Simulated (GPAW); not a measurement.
Here is a GPAW 26.7.0 calculation.

run.py

```python
from ase.calculators.mixing import SumCalculator
from ase.filters import FrechetCellFilter
from ase.io import read, write
from ase.optimize import BFGS
from dftd4.ase import DFTD4
from gpaw import GPAW, PW, setup_paths

setup_paths.insert(0, '.')

atoms = read('POSCAR')

calc = GPAW(mode=PW(600),
            xc='PBEsol',
            kpts={'size': (6, 6, 3), 'gamma': True},
            occupations={'name': 'fermi-dirac', 'width': 0.05},
            nbands=31,
            convergence={'density': 1e-05, 'energy': 1e-05},
            maxiter=150,
            txt='gpaw.txt')
atoms.calc = SumCalculator([calc, DFTD4(method='pbesol')])
opt = BFGS(FrechetCellFilter(atoms), trajectory='relax.traj', logfile='-')
done = opt.run(fmax=0.02, steps=40)
calc.write('gs.gpw')
write('result.traj', atoms)
print('Converged:', done)
print('Cell:', atoms.cell.cellpar().round(4))
print('Volume:', round(atoms.get_volume(), 4))
print(atoms.get_scaled_positions().round(5))
```

POSCAR

```
ZnS
1.0
    3.8110000000      0.0000000000      0.0000000000
   -1.9055000000      3.3004228138      0.0000000000
    0.0000000000      0.0000000000      6.2340000000
Zn S
2 2
Direct
    0.6666666667      0.3333333333      0.5000000000
    0.3333333333      0.6666666667      0.0000000000
    0.6666666667      0.3333333333      0.8850000000
    0.3333333333      0.6666666667      0.3850000000
```

Potentials or basis: PAW data sets generated in the run's folder for this functional, pw.

Command:

```bash
$ gpaw-setup -f PBEsol S Zn
$ OMP_NUM_THREADS=1 python run.py
```

Question: Estimate the space group after relaxing (to 0.05 Å).

Answer: P6_3mc (No. 186).

Question: Estimate the dispersion energy per atom.

Answer: -0.183 eV.

Question: Predict the relaxed cell.

Answer: a = 3.759 Å, b = 3.759 Å, c = 6.173 Å, α = 90.00°, β = 90.00°, γ = 120.00°.

Stress tensor (GPa, compression positive):
```
 0.02  0.00  0.00
 0.00  0.02  0.00
 0.00  0.00 -0.07
```

Caveat: the real-space grid changes only in steps as the cell moves.

The PBEsol+D4 cell relaxation behind this (4 atoms in its input) needed 3.9 min on one thread of Intel Xeon 6975P-C (Granite Rapids). The host was shared with other jobs.
